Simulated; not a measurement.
**Relaxation of GaP**

Theory: DFT PBEsol, scalar-relativistic, plane waves, PAW. Settings: 420 eV cutoff, 12×12×4 k-mesh, Gaussian smearing of 0.02 eV, no spin polarisation.

What was changed in GaSb: Sb → P on all its sites, cell and atoms relaxed.

Command:

```bash
dft run input.yaml --threads 1 --pin off --max-ram 2560MiB --backend cpu --events-out ev --progress --plain --runs-dir out
```

Input:

```yaml
crystal:
  lattice:
    - [3.9469284678, 0.0, 0.0]
    - [-1.9734642339, 3.41814032, 0.0]
    - [0.0, 0.0, 6.510078426]
  atoms:
    - { symbol: Ga, position: [0.6666666667, 0.3333333333, 0.5005043784] }
    - { symbol: Ga, position: [0.3333333333, 0.6666666667, 0.0005043784] }
    - { symbol: P, position: [0.6666666667, 0.3333333333, 0.8743956216] }
    - { symbol: P, position: [0.3333333333, 0.6666666667, 0.3743956216] }
basis:
  ecutwfc: 420
kpoints:
  mp_grid: { grid: [12, 12, 4] }
hamiltonian:
  xc: pbesol
scf:
  occupations: { method: gaussian, width: 0.02 }
output:
  forces: true
  stress: true
  eigenvalues: true
relax:
  adjacent_minimum: "off"
  f_tol: 0.01
  max_steps: 60
  cell: { stress_tol: 0.1 }
```

F is the free energy. Steps run on the plane waves of an earlier cell, but the last one, and at times one on the way, on a freshly chosen basis, so a repeated geometry can differ a little in energy.

Steps:

```csv
step,F − F(1) (eV),largest force component (eV/Å),V (Å³/atom),P (GPa)
1,0.0000,0.024,21.957,-6.14
2,-0.1479,0.003,20.496,-1.59
3,-0.1562,0.005,20.028,0.29
4,-0.1564,0.001,20.099,-0.01
5,-0.1550,0.001,20.099,-0.01
```

Relaxed structure:

```cif
data_structure
_symmetry_space_group_name_H-M 'P 1'
_symmetry_Int_Tables_number 1
_cell_length_a 3.8334
_cell_length_b 3.8334
_cell_length_c 6.3175
_cell_angle_alpha 90.000
_cell_angle_beta 90.000
_cell_angle_gamma 120.000
_cell_volume 80.40
loop_
_atom_site_label
_atom_site_type_symbol
_atom_site_fract_x
_atom_site_fract_y
_atom_site_fract_z
_atom_site_occupancy
Ga1 Ga 0.66667 0.33333 0.50048 1
Ga2 Ga 0.33333 0.66667 0.00048 1
P1 P 0.66667 0.33333 0.87442 1
P2 P 0.33333 0.66667 0.37442 1
```

Symmetry: P6_3mc, No. 186, hexagonal system. The conventional cell has a = 3.833 Å, b = 3.833 Å, c = 6.317 Å, α = 90.00°, β = 90.00°, γ = 120.00°. Around Ga (site symmetry 3m) lie 4 P at 2.35 to 2.36 Å. P (site symmetry 3m) has 4 Ga at 2.35 to 2.36 Å as nearest neighbours.

The run converged. The run took 58 s on 1 thread of Arm Neoverse V2, with other jobs on the host, peak memory 0.44 GiB.